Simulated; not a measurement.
The system is In2SbAs.

```
CELL_PARAMETERS angstrom
2.26983 1.31049 7.40137
-2.26983 1.31049 7.40137
0.00000 -2.62098 7.40137
ATOMIC_POSITIONS crystal
Sb 0.62469 0.62469 0.62469
In 0.49513 0.49513 0.49513
In 0.00491 0.00491 0.00491
As 0.12526 0.12526 0.12526
```

The cell comes from a database or a generator and needn't be the stable form of this composition.

Base run:

- Program: an electronic-structure code
- Functional: PBEsol
- Potentials or basis: all-electron LAPW, scalar-relativistic
- Cutoff: 247 eV (chosen from the basis error)
- Basis error allowed: 0.002 eV/atom
- k mesh: 7 × 7 × 7
- Occupations: fermi-dirac, width 0.05 eV
- Spin: no spin polarisation

Its results: pressure -2.2 GPa; largest force 0.027 eV/Å.

Q: The run is repeated on the same cell with these changes: functional from PBEsol to LDA. What comes out?

A: Pressure -3.5 GPa; largest force 0.035 eV/Å.

LDA binds more tightly than PBEsol, so the same cell stands under less pressure.

Wall time of the runs with 4 atoms in the input: PBEsol band structure, 1.7 min; LDA band structure, 1.7 min. They ran on 2 threads of AMD EPYC 7R43 (Zen 3). Each time covers all that its run computed. The hosts were shared, so the times are rough. The program was a development build.
